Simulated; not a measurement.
I:

```
I
1.0
     0.00000    2.36560    3.90984
     2.19225    0.00000    3.90984
     2.19225    2.36560    0.00000
I
1
Cartesian
  0.0000 0.0000 0.0000
```

```yaml
Program: an electronic-structure code
Task: relaxation of cell and atoms
Functional: HF
Potentials_or_basis: built-in PAW
Cutoff: "420 eV (not typed: the program's choice for these potentials)"
k_mesh: 5 × 5 × 5
Occupations: fermi-dirac, width 0.05 eV
Spin: no spin polarisation
```

At the start: volume 40.55 Å³/atom.

**Question.** How do energy, volume and symmetry change on relaxing?

**Answer.** It ends after 12 steps and the volume is 52.71 Å³/atom (+30.0 %); space group Fmmm (No. 69, to 0.05 Å).

The path:
```
step  energy change (eV)  largest force (eV/Å)  volume (Å³)
   1              0.0000                0.0000        40.55
   2             -0.0251                0.0000        42.72
   3             -0.0397                0.0000        44.48
   4             -0.0465                0.0000        46.49
   5             -0.0469                0.0000        47.28
   6             -0.0512                0.0000        47.28
   7             -0.0525                0.0000        48.01
   8             -0.0547                0.0000        49.99
   9             -0.0555                0.0000        51.81
  10             -0.0554                0.0000        53.22
  11             -0.0555                0.0000        52.71
  12             -0.0570                0.0000        52.71
```

Final structure:
```
I
1.0
     0.00000    2.42955    5.08782
     2.13210    0.00000    5.08782
     2.13210    2.42955    0.00000
I
1
Direct
  0.00000 0.00000 0.00000
```

Caveat: the k mesh is coarse (spacing up to 0.42 Å⁻¹), so the values aren't converged, least of all with exact exchange; the volume moved by over 15 %; the plane-wave basis is chosen anew once the cell has moved, so the energies of steps on either side of that aren't comparable; an odd number of electrons without spin polarisation forces a metal; a magnetic or distorted state may lie lower; the PAW data sets come from PBE, with cores solved anew for the run's functional, which leaves a small shift of forces and pressure.

Timing: the HF cell relaxation behind this took 11 min on 2 threads of Intel Xeon at 2.7 GHz, with a peak memory of 1.2 GiB. The command was `dft run input.yaml --threads 2 --pin off --max-ram 5632MiB --backend cpu --events-out ev --progress --plain --runs-dir out`. The host was shared, and the program was a development build.
